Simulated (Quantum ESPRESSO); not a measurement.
# ZrPbO3 (Pm-3m) in Quantum ESPRESSO: equation of state, part 2 of 2

Quantum ESPRESSO 7.5. Earlier steps stand in the parts before.

## (3) Single point, PBEsol, 14.32 Å³/atom

Contents of pw.in:

```
&CONTROL
  calculation = 'scf'
  prefix = 'pwscf'
  outdir = './tmp'
  pseudo_dir = './pseudo'
  tprnfor = .true.
  tstress = .true.
  disk_io = 'nowf'
/
&SYSTEM
  ibrav = 0
  nat = 5
  ntyp = 3
  ecutwfc = 45
  ecutrho = 360
  nbnd = 31
  occupations = 'smearing'
  smearing = 'fd'
  degauss = 0.00367493
/
&ELECTRONS
  conv_thr = 1d-09
  electron_maxstep = 120
  mixing_beta = 0.5
/
ATOMIC_SPECIES
Pb   207.2000 pb_pbesol_v1.uspp.F.UPF
Zr    91.2240 zr_pbesol_v1.uspp.F.UPF
O     15.9990 o_pbesol_v1.2.uspp.F.UPF
CELL_PARAMETERS angstrom
   4.1520485539    0.0000000000    0.0000000000
   0.0000000000    4.1520485539    0.0000000000
   0.0000000000    0.0000000000    4.1520485539
ATOMIC_POSITIONS crystal
Pb     0.5000000000    0.5000000000    0.5000000000
Zr     0.0000000000    0.0000000000    0.0000000000
O      0.0000000000    0.5000000000    0.0000000000
O      0.0000000000    0.0000000000    0.5000000000
O      0.5000000000    0.0000000000    0.0000000000
K_POINTS automatic
6 6 6 0 0 0
```

Potentials or basis: GBRV 1.5 PBEsol.

Command:

```bash
OMP_NUM_THREADS=1 mpirun -n 2 pw.x -nk 2 -in pw.in > pw.out
```

pw.out:

```text
This program is part of the open-source Quantum ESPRESSO suite
     for quantum simulation of materials; please cite
         "P. Giannozzi et al., J. Phys.:Condens. Matter 21 395502 (2009);
         "P. Giannozzi et al., J. Phys.:Condens. Matter 29 465901 (2017);
         "P. Giannozzi et al., J. Chem. Phys. 152 154105 (2020);
     in publications or presentations arising from this work. More details at

     Message from routine setup:
     using ibrav=0 with symmetry is DISCOURAGED, use correct ibrav instead

     K-points division:     npool     =       2
     Subspace diagonalization in iterative solution of the eigenvalue problem:
     a serial algorithm will be used

     G-vector sticks info
     --------------------
     sticks:   dense  smooth     PW     G-vecs:    dense   smooth      PW
     Sum        1757     877    277                55707    19597    3287

     Using Slab Decomposition

     bravais-lattice index     =            0
[... 354 lines left out ...]
    15.3085  16.8967  16.8967  16.8967  18.8390  20.1191  20.1191

     the Fermi energy is    10.9965 ev

!    total energy              =    -360.17546252 Ry
     estimated scf accuracy    <          2.1E-10 Ry
     smearing contrib. (-TS)   =      -0.00000000 Ry
     internal energy E=F+TS    =    -360.17546252 Ry

     The total energy is F=E-TS. E is the sum of the following terms:
     one-electron contribution =     -64.38353916 Ry
     hartree contribution      =      61.68064765 Ry
     xc contribution           =    -102.39250886 Ry
     ewald contribution        =    -255.08006214 Ry

     convergence has been achieved in  10 iterations

     negative rho (up, down):  8.085E-02 0.000E+00

     Forces acting on atoms (cartesian axes, Ry/au):

     atom    1 type  1   force =     0.00000000    0.00000000    0.00000000
     atom    2 type  2   force =     0.00000000    0.00000000    0.00000000
     atom    3 type  3   force =     0.00000000    0.00000000    0.00000000
     atom    4 type  3   force =     0.00000000    0.00000000    0.00000000
     atom    5 type  3   force =     0.00000000    0.00000000    0.00000000

     Total force =     0.000000     Total SCF correction =     0.000000

     Computing stress (Cartesian axis) and pressure

     negative rho (up, down):  8.085E-02 0.000E+00
          total   stress  (Ry/bohr**3)                   (kbar)     P=      -14.13
  -0.00009609   0.00000000   0.00000000          -14.13        0.00        0.00
   0.00000000  -0.00009609   0.00000000            0.00      -14.13        0.00
   0.00000000   0.00000000  -0.00009609            0.00        0.00      -14.13

=------------------------------------------------------------------------------=
   JOB DONE.
=------------------------------------------------------------------------------=
```

Wall time 19 s (2 MPI ranks of Arm Neoverse V2, shared host); peak memory 0.34 GiB.

What came out:

- Free energy: -4900.4368 eV
- Pressure: -1.4 GPa
- Band gap on the k mesh: 2.32 eV, indirect (least direct gap 2.37 eV)

Caveat: spin-orbit coupling is left out, which as a rule narrows the gap of such compounds by several tenths of an eV.

## (4) Single point, PBEsol, 14.61 Å³/atom

pw.in, as its differences from that of step 3:

```diff
@@ -30,5 +30,5 @@
 CELL_PARAMETERS angstrom
-   4.1520485539    0.0000000000    0.0000000000
-   0.0000000000    4.1520485539    0.0000000000
-   0.0000000000    0.0000000000    4.1520485539
+   4.1806842764    0.0000000000    0.0000000000
+   0.0000000000    4.1806842764    0.0000000000
+   0.0000000000    0.0000000000    4.1806842764
 ATOMIC_POSITIONS crystal
```

Command:

```bash
OMP_NUM_THREADS=1 mpirun -n 2 pw.x -nk 2 -in pw.in > pw.out
```

It took 19 s on 2 MPI ranks of Arm Neoverse V2, shared host; peak memory 0.34 GiB.

The run converged. Its results:

| Quantity | Value |
| --- | --- |
| Free energy | -4900.4095 eV |
| Pressure | -4.6 GPa |
| Band gap on the k mesh | 2.26 eV, indirect (least direct gap 2.36 eV) |

Caveat: spin-orbit coupling is left out, which as a rule narrows the gap of such compounds by several tenths of an eV.

## (5) Single point, PBEsol, 14.91 Å³/atom

pw.in, as its differences from that of step 4:

```diff
@@ -30,5 +30,5 @@
 CELL_PARAMETERS angstrom
-   4.1806842764    0.0000000000    0.0000000000
-   0.0000000000    4.1806842764    0.0000000000
-   0.0000000000    0.0000000000    4.1806842764
+   4.2089330000    0.0000000000    0.0000000000
+   0.0000000000    4.2089330000    0.0000000000
+   0.0000000000    0.0000000000    4.2089330000
 ATOMIC_POSITIONS crystal
```

Command:

```bash
OMP_NUM_THREADS=1 mpirun -n 2 pw.x -nk 2 -in pw.in > pw.out
```

Wall time 19 s (2 MPI ranks of Arm Neoverse V2, shared host); peak memory 0.34 GiB.

It converged, with:

| Item | Value |
| --- | --- |
| Free energy | -4900.3538 eV |
| Pressure | -7.5 GPa |
| Band gap on the k mesh | 2.20 eV, indirect (least direct gap 2.35 eV) |

Caveat: spin-orbit coupling is left out, which as a rule narrows the gap of such compounds by several tenths of an eV.

## (6) Single point, PBEsol, 15.21 Å³/atom

pw.in, as its differences from that of step 5:

```diff
@@ -30,5 +30,5 @@
 CELL_PARAMETERS angstrom
-   4.2089330000    0.0000000000    0.0000000000
-   0.0000000000    4.2089330000    0.0000000000
-   0.0000000000    0.0000000000    4.2089330000
+   4.2368075408    0.0000000000    0.0000000000
+   0.0000000000    4.2368075408    0.0000000000
+   0.0000000000    0.0000000000    4.2368075408
 ATOMIC_POSITIONS crystal
```

Potentials or basis: GBRV 1.5 PBEsol.

Command:

```bash
OMP_NUM_THREADS=1 mpirun -n 2 pw.x -nk 2 -in pw.in > pw.out
```

Wall time 22 s (2 MPI ranks of Arm Neoverse V2, shared host); peak memory 0.34 GiB.

It converged, with:

```yaml
Free_energy: -4900.2728 eV
Pressure: -10.1 GPa
Band_gap_on_the_k_mesh: 2.14 eV, indirect (least direct gap 2.33 eV)
```

Caveat: spin-orbit coupling is left out, which as a rule narrows the gap of such compounds by several tenths of an eV.

## (7) Single point, PBEsol, 15.51 Å³/atom

pw.in, as its differences from that of step 6:

```diff
@@ -30,5 +30,5 @@
 CELL_PARAMETERS angstrom
-   4.2368075408    0.0000000000    0.0000000000
-   0.0000000000    4.2368075408    0.0000000000
-   0.0000000000    0.0000000000    4.2368075408
+   4.2643200490    0.0000000000    0.0000000000
+   0.0000000000    4.2643200490    0.0000000000
+   0.0000000000    0.0000000000    4.2643200490
 ATOMIC_POSITIONS crystal
```

Command:

```bash
OMP_NUM_THREADS=1 mpirun -n 2 pw.x -nk 2 -in pw.in > pw.out
```

Run time: 22 s. Hardware: 2 MPI ranks of Arm Neoverse V2, shared host; peak memory 0.34 GiB.

It converged, with:

```
Free energy            : -4900.1690 eV
Pressure               : -12.4 GPa
Band gap on the k mesh : 2.09 eV, indirect (least direct gap 2.32 eV)
```

Caveat: spin-orbit coupling is left out, which as a rule narrows the gap of such compounds by several tenths of an eV.

## (8) Single point, PBEsol, 15.81 Å³/atom

pw.in, as its differences from that of step 7:

```diff
@@ -30,5 +30,5 @@
 CELL_PARAMETERS angstrom
-   4.2643200490    0.0000000000    0.0000000000
-   0.0000000000    4.2643200490    0.0000000000
-   0.0000000000    0.0000000000    4.2643200490
+   4.2914820555    0.0000000000    0.0000000000
+   0.0000000000    4.2914820555    0.0000000000
+   0.0000000000    0.0000000000    4.2914820555
 ATOMIC_POSITIONS crystal
```

Command:

```bash
OMP_NUM_THREADS=1 mpirun -n 2 pw.x -nk 2 -in pw.in > pw.out
```

Run time: 22 s. Hardware: 2 MPI ranks of Arm Neoverse V2, shared host; peak memory 0.36 GiB.

It converged, with:

```yaml
Free_energy: -4900.0452 eV
Pressure: -14.4 GPa
Band_gap_on_the_k_mesh: 2.04 eV, indirect (least direct gap 2.31 eV)
```

Caveat: spin-orbit coupling is left out, which as a rule narrows the gap of such compounds by several tenths of an eV.

## (9) Equation of state, PBEsol

Potentials or basis: GBRV 1.5 PBEsol.

This step only gathers the single runs of the series.

What came out:

| Item | Value |
| --- | --- |
| Equilibrium volume | 14.21 Å³/atom |
| Bulk modulus | 170 GPa |
| Pressure derivative of the bulk modulus | 4.4 |

Energy against volume, from the lowest point:
```csv
volume (Å³/atom),energy (meV/atom)
14.018,0.90
14.316,0.00
14.614,5.46
14.912,16.61
15.211,32.80
15.509,53.55
15.807,78.33
```

Spin-orbit coupling is left out, which matters for the levels of Pb.
